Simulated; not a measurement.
## Is this MgTi₂O₄ structure stable?

It was relaxed at this level from a Materials Project cell.

These are results of DFT PBE, scalar-relativistic, plane waves, PAW, not measurements. The final run on the 7-atom cell used 420 eV, a Γ-centred 12×12×12 mesh, 0.10 eV smearing and no spin polarisation.

```cif
data_structure
_symmetry_space_group_name_H-M 'P 1'
_symmetry_Int_Tables_number 1
_cell_length_a 5.1246
_cell_length_b 5.1246
_cell_length_c 5.1246
_cell_angle_alpha 132.764
_cell_angle_beta 132.764
_cell_angle_gamma 69.026
_cell_volume 71.20
loop_
_atom_site_label
_atom_site_type_symbol
_atom_site_fract_x
_atom_site_fract_y
_atom_site_fract_z
_atom_site_occupancy
Mg1 Mg 0.25000 0.75000 0.50000 1
Ti1 Ti 0.50000 0.50000 0.00000 1
Ti2 Ti 0.75000 0.25000 0.50000 1
O1 O 0.74485 0.74485 0.00000 1
O2 O 0.49995 0.99995 0.50000 1
O3 O 0.25515 0.25515 0.00000 1
O4 O 0.00005 0.50005 0.50000 1
```

The zero of energy is the elements' standard structures at the same level (O₂ as a molecule); no fitted shifts are applied.

Q: These tests were run: energy against the elements; random kick, then relaxation without symmetry; phonons at Γ. What do they show?

A:

```tsv
test	result
energy against the elements	−2.72 eV/atom
random kick, then relaxation without symmetry	returns
phonons at Γ	lowest optical mode 153 cm⁻¹
```

It fails none of these tests. Competing phases weren't compared here. Phonons away from Γ weren't computed.

No Hubbard U is applied to the open shell of Ti. The kick test ran on a coarse mesh. The run for the phonons used a 12×12×12 k mesh and Fermi–Dirac smearing of 0.15 eV.

Wall times, where recorded: PBE single point (7 atoms), 23 s; PBE cell relaxation (7 atoms), 77 s; PBE phonon run, 26 min. They ran on one thread of Intel Xeon 6975P-C (Granite Rapids). Launch command: `dft run input.yaml --threads 1 --pin off --max-ram 2560MiB --backend cpu --events-out ev --progress --plain --runs-dir out`. The times give a sense of scale, and aren't a controlled comparison. The hosts were shared with other jobs. The program was a development build.
